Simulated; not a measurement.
# The polar optical mode of GaAs at 1 GPa, worked through

The calculation used an electronic-structure code, DFT LDA, scalar-relativistic, plane waves, PAW. Settings: 420 eV plane-wave cutoff, Γ-centred 12×12×12 mesh, fixed occupations. No spin polarisation. Phonons by linear response, acoustic sum rule imposed.

The cell, relaxed at 1 GPa:
```
Ga As
1.0
     0.00000    2.78941    2.78941
     2.78941    0.00000    2.78941
     2.78941    2.78941    0.00000
Ga As
1 1
Cartesian
  0.0000 0.0000 0.0000
  4.1841 4.1841 4.1841
```

The run warned that the force constants aren't converged on this k mesh, so the frequencies and all that is formed from them are rough.

Linear response gives ν_TO = 273.0 cm⁻¹, Born charges ±2.037 e (positive on Ga) and ε∞ = 13.624. The primitive cell holds 43.408 Å³, and the masses are 69.723 and 74.922 amu.

Q: Find ν_LO and the static dielectric constant.

A: The long-wave field adds a restoring force: ω_LO² − ω_TO² = Z*²e²/(ε_vac ε∞ μV). In these units ν_LO² − ν_TO² = 4.92064×10⁷ Z*²/(μ V ε∞) cm⁻², with μ = m₁m₂/(m₁ + m₂) = 36.114 amu: 9557 cm⁻². So ν_LO = √(273.0² + 9557) = 290.0 cm⁻¹, and the run gives 290.0. Lyddane–Sachs–Teller then gives ε0 = ε∞ (ν_LO/ν_TO)² = 15.37, against 15.37 in the run (it forms both from the same three quantities, so the match checks the arithmetic only). Between ν_TO and ν_LO the dielectric function is negative and an undamped crystal reflects fully: a reststrahlen band from 34.5 to 36.6 μm.

Q: What do the Clausius–Mossotti polarisability and the Szigeti charge come to?

A: With the Lorentz local field, α = (3V/4π)(ε∞ − 1)/(ε∞ + 2) = 8.37 Å³ for the pair, and e_S = 3Z*/(ε∞ + 2) = 0.39 e. The Born charge includes the electrons' response to the dipole's own local field, and e_S takes that enhancement out. The Lorentz field assumes point-like polarisable ions, a poor picture once ε∞ is this large, since the electron clouds then overlap or are shared, so both numbers are formal here.

Q: How strongly does a slow electron couple to the LO mode?

A: For one isotropic parabolic band, Fröhlich's constant is α_F = (1/ε∞ − 1/ε0) √(m* Ry/ħω_LO), with Ry = 13.606 eV, ħω_LO = 36.0 meV and m* in free-electron masses: α_F = 0.0083 × 19.45 × √m* = 0.16 √m*. The band mass isn't part of this run; for m* = 0.1, 0.3 and 1 it gives 0.05, 0.09, 0.16. In weak coupling the polaron lies α_F ħω_LO below the band edge (3 meV at m* = 0.3) with a mass m*(1 + α_F/6); past α_F of about 5 or 6 that expansion fails. A semilocal functional's ε∞ tends to be too large, which taken alone lowers α_F.

Cost: 1 run of about 5.7 core-minutes, on Intel Xeon Processor @ 2.50GHz (Skylake/Cascade Lake) (shared hosts).

The polar mode of GaAs is only weakly split because the electrons screen most of its long-range field: the lattice raises the dielectric constant merely from 13.624 to 15.37. A Born charge of 2.037 e doesn't mean ions carrying that static charge. The Ga-As bonds are largely covalent, and displacing the sublattices shifts charge through their sp³-derived states, so a modestly ionic crystal can still have a sizeable dynamical charge.

The electronic dielectric constant lies well above the measured one, and the LO-TO separation is narrower than experiment finds. Both probably reflect the LDA's too-small gap, which makes the valence electrons too polarisable, though Brillouin-zone sampling may contribute.

Conduction electrons in GaAs are lighter than any of the trial masses, which places them firmly in the weak-coupling regime: their polaron is a slightly dressed band electron, not a self-trapped carrier. With only one pressure computed, the results don't show how compression changes the bond's polarity or the splitting.
